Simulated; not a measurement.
Runs of the program on BaCo2As2. It takes space group I4/mmm (No. 139, tetragonal). The conventional cell has a = 4.002 Å, b = 4.002 Å, c = 12.391 Å, α = 90.00°, β = 90.00°, γ = 90.00°. Around Ba (site symmetry 4/mmm) lie 8 As at 3.43 Å and 8 Co at 3.69 Å. As (site symmetry 4mm) has 4 Co at 2.31 Å as nearest neighbours. Co (site symmetry -4m2) is surrounded by 4 As at 2.31 Å. The cell is a database's computed one.

```tsv
task	level	cell	points for each segment of the path	gap on the mesh (eV)	pressure (GPa)	moment (μB)	relaxed volume (Å³/atom)	largest force (eV/Å)
band structure	RPBE	as given	14	none	3.9	1.12	-	(c)
band structure	revPBE	as given	14	none	3.2	1.12	-	(a)
relaxation of cell and atoms	BLYP+D3(BJ)	relaxed	-	none	0.0	0.78	19.10	-
relaxation of cell and atoms	BLYP+D4	relaxed	-	-	0.0	0.89	(b)	-
relaxation of cell and atoms	RPBE	relaxed	-	-	0.0	1.09	20.50	-
```

Alike in all rows: potentials or basis built-in PAW; spin collinear, ferromagnetic start; k mesh 9 × 9 × 9; cutoff (eV) 420; smearing fermi-dirac 0.05 eV.

Task: Fill in the values left out.

Result: (a) 0.66; (b) 19.68; (c) 0.70.

Caveats: the PAW data sets come from PBE, with cores solved anew for the run's functional, which leaves a small shift of forces and pressure; the plane-wave basis is chosen anew once the cell has moved, so the energies of steps on either side of that aren't comparable (some runs); spin-orbit coupling is left out, which moves the levels of the heavy elements (some runs); pairwise dispersion overbinds metals, which lowers pressure and volume (some runs).

A k mesh can miss the band edges, and the runs leave out spin-orbit coupling on As, Ba.

A gap of «none» marks a metal or a gap under the smearing width.

Runs at the PBE level aren't shown here.

Wall times with 5 atoms in the input: revPBE band structure, 64 s; RPBE band structure, 64 s; BLYP+D4 cell relaxation, 66 s; BLYP+D3(BJ) cell relaxation, 90 s; RPBE cell relaxation, 2.3 min. They ran on 2 threads of AMD EPYC 9R45 (Zen 5) or Intel Xeon Platinum 8259CL (Skylake/Cascade Lake). Launch command: `dft run input.yaml --threads 2 --pin off --max-ram 5632MiB --backend cpu --events-out ev --progress --plain --runs-dir out`. The times give a sense of scale, and aren't a controlled comparison. The hosts were shared with other jobs. The program was a development build.
